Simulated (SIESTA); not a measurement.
The system is MoSeS, a slab with vacuum.

```
CELL_PARAMETERS angstrom
3.25020 0.00000 0.00000
-1.62510 2.81475 0.00000
0.00000 0.00000 35.59536
ATOMIC_POSITIONS crystal
Mo 0.33333 0.66667 0.65678
Mo 0.33333 0.66667 0.28219
Mo 0.00000 0.00000 0.46970
Mo 0.00000 0.00000 0.09426
Se 0.00000 0.00000 0.60962
Se 0.00000 0.00000 0.23500
Se 0.00000 0.00000 0.70390
Se 0.00000 0.00000 0.32934
S 0.33333 0.66667 0.51274
S 0.33333 0.66667 0.13730
S 0.33333 0.66667 0.42667
S 0.33333 0.66667 0.05125
```

| Property | Result |
| --- | --- |
| Program | SIESTA 5.4.2 |
| Task | single point |
| Functional | PBEsol |
| Potentials or basis | PseudoDojo 0.4 standard (PBEsol files) |
| Basis | DZP (energy shift 0.003 Ry; two zetas on semicore shells) |
| Grid cutoff | 800 Ry |
| Energy shift | 0.003 Ry |
| k mesh | 9 × 9 × 1 |
| Occupations | fermi-dirac, width 0.05 eV |
| Spin | no spin polarisation |

On this cell: largest force 0.691 eV/Å; band gap on the k mesh 0.71 eV, indirect (least direct gap 0.79 eV).

The same run follows on a disturbed copy (atoms moved at random, drawn with an rms of 0.05 Å):

```xyz
12
Lattice="3.2502 0.0000 0.0000 -1.6251 2.8148 0.0000 0.0000 0.0000 35.5954" Properties=species:S:1:pos:R:3 pbc="T T T"
Mo   -0.0122    1.8383   23.3840
Mo   -0.0358    1.8965   10.0510
Mo   -0.0248   -0.0117   16.7625
Mo   -0.0019   -0.0249    3.3518
Se    0.0410   -0.0147   21.6878
Se   -0.0225   -0.0232    8.3518
Se   -0.0147   -0.0363   25.0314
Se    0.0098    0.0156   11.6994
S    -0.0154    1.9023   18.2385
S    -0.0197    1.8547    4.8903
S    -0.0010    1.8749   15.2141
S     0.0276    1.9001    1.8509
```

What does the disturbed cell give?

The energy moves by +12.4 meV/atom; largest force 1.345 eV/Å; band gap on the k mesh 0.57 eV, indirect (least direct gap 0.64 eV).

Forces on the atoms (eV/Å):
```
Mo   0.445  0.222 -0.727
Mo   0.578 -0.440 -0.778
Mo   0.329  0.500 -1.134
Mo   0.157  0.532  0.616
Se  -0.448 -0.190 -0.484
Se  -0.134  0.361 -0.419
Se  -0.001 -0.031  1.129
Se  -0.441  0.076  1.193
S   -0.108 -0.393  1.282
S    0.155 -0.050  0.252
S   -0.216 -0.107 -0.149
S   -0.313 -0.480 -0.782
```

Stress tensor (GPa, compression positive):
```
 0.29 -0.17  0.55
-0.17 -0.21  0.01
 0.55  0.01  3.63
```

Caveats: the basis of atomic orbitals isn't converged, which shifts pressures, moduli and gaps.

A k mesh can miss the band edges.

Cost: of two timed runs behind this (PBEsol single point; inputs of 12 atoms), the shorter needed 3.8 min of wall time and the longer 4 min, on one thread of Intel Xeon 6975P-C (Granite Rapids). Launch command: `siesta < MoSeS.fdf > MoSeS.out 2>&1`. The hosts were shared with other jobs.
